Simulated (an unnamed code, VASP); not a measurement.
Ru: VASP and the unnamed code over several settings

```
Ru
1.0
     2.74141    0.00000    0.00000
    -1.37070    2.37413    0.00000
     0.00000    0.00000    4.33825
Ru
2
Direct
  0.66667 0.33333 0.75000
  0.33333 0.66667 0.25000
```

Single points on this cell with VASP 6.6.1 and the unnamed code. Each row is one pair of runs. Alike in all rows: spin: off; k mesh: 11 × 11 × 6; smearing: fermi-dirac, width 0.05 eV; VASP's potentials, cutoff: VASP PAW PBE potentials, release 64 (Ru_pv), 520 eV.

| level | unnamed code's potentials, cutoff | gap on the k mesh at the Fermi level (eV), VASP | gap on the k mesh at the Fermi level (eV), the unnamed code | pressure (GPa), VASP | pressure (GPa), the unnamed code | largest component of the traceless stress (GPa), VASP | largest component of the traceless stress (GPa), the unnamed code |
| --- | --- | --- | --- | --- | --- | --- | --- |
| PBE | unnamed-code PAW, 420 eV | none | none | -7.5 | -7.3 | 0.54 | 0.55 |
| BLYP | unnamed-code PAW, 420 eV | none | none | 6.7 | 6.0 | 0.43 | 0.50 |
| r2SCAN+D3(BJ) | unnamed-code PAW, 500 eV | none | none | -15.7 | -16.9 | 1.04 | 1.13 |
| PBE+D4 | unnamed-code PAW, 420 eV | ? | none | ? | -12.8 | ? | 0.57 |
| PBEsol+D3(BJ) | unnamed-code PAW, 420 eV | none | none | -24.2 | -24.0 | 0.80 | 0.81 |
| RPBE | unnamed-code PAW, 420 eV | none | none | -3.1 | -3.1 | 0.42 | 0.43 |
| revPBE+D3(BJ) | unnamed-code PAW, 420 eV | none | none | -17.9 | -17.8 | 0.48 | 0.49 |
| BLYP+D4 | unnamed-code PAW, 420 eV | none | none | -4.3 | -5.0 | 0.46 | 0.53 |

Problem. Fill in what VASP gave in row 4.

Solution. gap on the k mesh at the Fermi level (eV): none; pressure (GPa): -12.9; largest component of the traceless stress (GPa): 0.55.

A gap of «none» marks a metal or a gap that the smearing closes.

Caveats: pairwise dispersion overbinds metals, which lowers pressure and volume (some rows); the PAW data sets were made with another functional, which shifts forces and pressure a little (VASP); so large a pressure means that the cell lies far from this level's equilibrium, or that cutoff or potentials fall short (VASP); the potentials were made for another functional, which shifts forces and pressure (VASP); the PAW data sets come from PBE, with cores solved anew for the run's functional, which leaves a small shift of forces and pressure (unnamed code); the dispersion damping was fitted for another functional or another form of the correction (unnamed code).

Wall times: PBE single point in the unnamed code, 0.83 s on 2 threads; PBEsol+D3(BJ) single point in the unnamed code, 1 s on 2 threads; revPBE+D3(BJ) single point in the unnamed code, 1.3 s on 2 threads. Between them, the runs used 1 to 2 threads of various AMD EPYC, Arm Neoverse and Intel Xeon processors. The times give a sense of scale, and aren't a controlled comparison. The hosts were shared with other jobs. The unnamed code was a development build.
